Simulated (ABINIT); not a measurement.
# CdSe (Cadmoselite) in ABINIT: the effect of target pressure

Crystal: CdSe (Cadmoselite).

```xyz
4
Lattice="4.3000 0.0000 0.0000 -2.1500 3.7239 0.0000 0.0000 0.0000 7.0200" Properties=species:S:1:pos:R:3 pbc="T T T"
Cd    2.1500    1.2413    3.5100
Cd    0.0000    2.4826    0.0000
Se    2.1500    1.2413    6.2127
Se    0.0000    2.4826    2.7027
```

Alike in all runs:

| Property | Result |
| --- | --- |
| Program | ABINIT 10.8.3 (patched build) |
| Task | relaxation of cell and atoms |
| Functional | PBE |
| Potentials or basis | JTH PAW PBE v2.0 |
| Cutoff | 599 eV |
| k mesh | 6 × 6 × 3 |
| Occupations | fermi-dirac, width 0.05 eV |
| Spin | no spin polarisation |

Each run relaxes the cell or the atoms first.

**Question.** One run gave: relaxed volume 27.21 Å³/atom; gap on the mesh 0.72 eV. Which target pressure did it use?
A. 5 GPa
B. 20 GPa
C. 0 GPa
D. 10 GPa

**Answer.** A.

| target pressure | relaxed volume (Å³/atom) | gap on the mesh (eV) |
| --- | --- | --- |
| 0 GPa | 29.78 | 0.53 |
| 5 GPa | 27.21 | 0.72 |
| 10 GPa | 25.50 | 0.85 |
| 20 GPa | 23.16 | 0.91 |

Caveats: the volume moved by over 15 % (some runs); the atomic spheres overlap (some runs).

Run times: 4 timed runs behind this (PBE cell relaxation; inputs of 4 atoms) needed 13 to 18 min of wall time each, on one thread of Arm Neoverse V1. Launch command: `abinit run.abi > log 2>&1`. The hosts were shared, so the times are rough.
